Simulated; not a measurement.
The system is CuO (Tenorite).

```
Cu O
1.0
     2.34185   -1.71130    0.00000
     2.34185    1.71130    0.00000
    -0.85003    0.00000    5.05787
Cu O
2 2
Direct
  0.50000 0.00000 0.50000
  0.00000 0.50000 0.00000
  0.41840 0.58160 0.75000
  0.58160 0.41840 0.25000
```

- Program: an electronic-structure code
- Task: single point
- Functional: PBEsol
- Potentials or basis: all-electron LAPW, scalar-relativistic
- Cutoff: 439 eV (chosen from the basis error)
- Basis error allowed: 0.001 eV/atom
- k mesh: 10 × 10 × 5
- Occupations: fermi-dirac, width 0.05 eV
- Spin: no spin polarisation

On this cell: pressure -2.7 GPa; largest force 0.358 eV/Å; band gap on the k mesh none (metal or under the smearing width).

The same run follows on a disturbed copy (atoms moved at random, drawn with an rms of 0.05 Å):

```
Cu O
1.0
     2.34185   -1.71130    0.00000
     2.34185    1.71130    0.00000
    -0.85003    0.00000    5.05787
Cu O
2 2
Direct
  0.50631 0.99109 0.50005
  0.99695 0.51187 0.00777
  0.41258 0.58217 0.75430
  0.57936 0.40935 0.25162
```

What changes?

The energy (extrapolated to zero smearing) moves by +5.4 meV/atom; pressure -3.0 GPa; largest force 0.491 eV/Å; band gap on the k mesh none (metal or under the smearing width).

Forces in eV/Å, atoms in the order of the input:
```
Cu  -0.046  0.139  0.375
Cu  -0.188  0.005 -0.329
O    0.096 -0.471 -0.098
O    0.138  0.327  0.051
```

Stress tensor (GPa, compression positive):
```
-3.29 -0.17 -0.84
-0.17 -0.59 -0.44
-0.84 -0.44 -5.04
```

Caveats: the run has no spin polarisation; semilocal functionals often make such compounds metallic where correlation or magnetic order opens a gap, which also shifts bond lengths.

Of two timed runs behind this (PBEsol single point; inputs of 4 atoms), the shorter needed 46 s of wall time and the longer 2.9 min, on 2 threads of Arm Neoverse V2. Launch command: `dft run input.yaml --threads 2 --pin off --max-ram 8192MiB --backend cpu --events-out ev --progress --plain --runs-dir out`. The hosts were shared with other jobs. The program was a development build.
